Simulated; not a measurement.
Density of states of TlPd3 (I4/mmm, a = 4.174 Å, b = 4.174 Å, c = 7.585 Å, α = 90.00°, β = 90.00°, γ = 90.00°), in states per eV and primitive cell, averaged over bins of 0.5 eV. The calculation used an electronic-structure code, DFT r2SCAN, scalar-relativistic, plane waves, PAW.

Settings: cutoff 500 eV, Γ-centred mesh 14×14×14 on the computed 4-atom cell, Gaussian smearing of 0.10 eV; no spin polarisation.

The cell is relaxed at this level. The states (both spins) are summed by tetrahedra on a 21×21×21 mesh at the self-consistent density. Energies are bin centres; the table starts no lower than −8 eV and ends at 6 eV, or lower where the solved bands end.

It is a metal at this level.

```tsv
E − E_F (eV)	total	Pd 4d	Tl 6p	Tl 6s	Tl 5d
-7.80	2.00	0.44	0.17	1.33	0.00
-7.30	0.74	0.26	0.02	0.45	0.00
-6.80	0.00	0.00	0.00	0.00	0.00
-6.30	0.00	0.00	0.00	0.00	0.00
-5.80	0.00	0.00	0.00	0.00	0.00
-5.30	0.23	0.12	0.10	0.00	0.00
-4.80	2.96	1.59	1.19	0.02	0.01
-4.30	2.83	2.13	0.60	0.01	0.02
-3.80	9.36	8.49	0.63	0.03	0.09
-3.30	7.03	6.53	0.33	0.04	0.05
-2.80	7.60	7.01	0.40	0.05	0.04
-2.30	6.43	5.92	0.34	0.06	0.04
-1.80	7.48	7.02	0.24	0.08	0.05
-1.30	9.54	9.05	0.25	0.11	0.05
-0.80	4.86	4.57	0.14	0.07	0.02
-0.30	3.54	3.00	0.39	0.06	0.01
0.20	1.24	0.67	0.41	0.07	0.00
0.70	1.17	0.51	0.48	0.08	0.00
1.20	1.40	0.52	0.66	0.09	0.00
1.70	1.26	0.36	0.63	0.10	0.00
2.20	1.16	0.27	0.59	0.10	0.00
2.70	1.07	0.19	0.54	0.08	0.00
3.20	0.90	0.13	0.43	0.05	0.00
3.70	0.81	0.10	0.39	0.04	0.00
4.20	1.28	0.12	0.42	0.05	0.00
4.70	1.06	0.08	0.29	0.03	0.00
5.20	0.89	0.05	0.23	0.02	0.00
5.70	1.04	0.04	0.18	0.02	0.00
```

The columns after the total are the main Löwdin projections on the occupied valence shells of the potentials; 1 other is left out. The rest of the total lies in those, in shells that are empty in the free atom, which aren't projected, and between the atoms.

Spin-orbit coupling is left out, which matters for the bands of heavy elements.

Cost: 1 run of about 4.7 core-minutes, on Arm Neoverse V2 (shared hosts).